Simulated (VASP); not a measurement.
BiRh, 4 atoms in the cell. It takes space group P6_3/mmc (No. 194, hexagonal). The conventional cell has a = 4.083 Å, b = 4.083 Å, c = 5.596 Å, α = 90.00°, β = 90.00°, γ = 120.00°. Around Bi (site symmetry -6m2) lie 6 Rh at 2.74 Å. Rh (site symmetry -3m) is surrounded by 6 Bi at 2.74 Å and 2 Rh at 2.80 Å. 

* Program: VASP 6.6.1
* Task: relaxation of cell and atoms
* Functional: LDA
* Potentials or basis: VASP PAW LDA potentials, release 64 (Bi_d, Rh_pv)
* Cutoff: 600 eV
* k mesh: 12 × 12 × 7
* Occupations: methfessel-paxton, width 0.1 eV
* Spin: no spin polarisation
* Further INCAR settings: ALGO = Normal; EDIFF = 1e-07; IBRION = 2; EDIFFG = -0.005; NSW = 90; ISIF = 3

Potentials or basis: VASP PAW LDA potentials, release 64 (Bi_d, Rh_pv).

Command:

```console
$ cat potpaw_LDA.64/Bi_d/POTCAR potpaw_LDA.64/Rh_pv/POTCAR > POTCAR
$ mpirun -np 1 vasp_std > vasp.out
```

Hardware: 1 thread of Intel(R) Xeon(R) Platinum 8488C (Sapphire Rapids) (shared host).

Task: How long does it take, and how much memory?

Result: Wall time 7 min on 1 thread of Intel(R) Xeon(R) Platinum 8488C (Sapphire Rapids), on a shared host, peak memory 0.35 GiB. Counts: scf iterations 26, k points 76, ion steps 3.
